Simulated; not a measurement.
The system is PtRh.

```
Pt Rh
1.0
     1.37026    0.79112    4.47624
    -1.37026    0.79112    4.47624
     0.00000   -1.58224    4.47624
Pt Rh
1 1
Cartesian
  0.0000 0.0000 0.0000
  0.0000 0.0000 6.7144
```

The cell comes from a database or a generator and needn't be the stable form of this composition.

* Program: an electronic-structure code
* Task: relaxation of cell and atoms
* Functional: B3LYP
* Potentials or basis: built-in PAW
* Cutoff: 420 eV (not typed: the program's choice for these potentials)
* k mesh: 6 × 6 × 6
* Occupations: fermi-dirac, width 0.05 eV
* Spin: no spin polarisation

At the start: volume 14.56 Å³/atom.

Q: Where does the relaxation end?

A: It ends after 4 steps and the volume is 15.06 Å³/atom (+3.5 %); space group R-3m (No. 166, to 0.05 Å).

Step by step:
| step | energy change (eV) | largest force (eV/Å) | volume (Å³) |
| --- | --- | --- | --- |
| 1 | 0.0000 | 0.0000 | 29.11 |
| 2 | -0.0268 | 0.0000 | 30.22 |
| 3 | -0.0271 | 0.0000 | 30.12 |
| 4 | -0.0276 | 0.0000 | 30.12 |

Final structure:
```yaml
crystal:
  lattice:
    - [1.38830, 0.80154, 4.51112]
    - [-1.38830, 0.80154, 4.51112]
    - [0.00000, -1.60308, 4.51112]
  atoms:
    - { symbol: Pt, position: [0.00000, 0.00000, 0.00000] }
    - { symbol: Rh, position: [0.50000, 0.50000, 0.50000] }
```

Caveat: the k mesh is coarse (spacing up to 0.45 Å⁻¹), so the values aren't converged, least of all with exact exchange; the plane-wave basis is chosen anew once the cell has moved, so the energies of steps on either side of that aren't comparable; the PAW data sets come from PBE, with cores solved anew for the run's functional, which leaves a small shift of forces and pressure.

Time and hardware: the B3LYP cell relaxation behind this (2 atoms in its input) took 2.2 min of wall time on one NVIDIA H100 GPU, with 2 threads of AMD EPYC 7R13 (Zen 3). The host was shared, and the program was a development build.
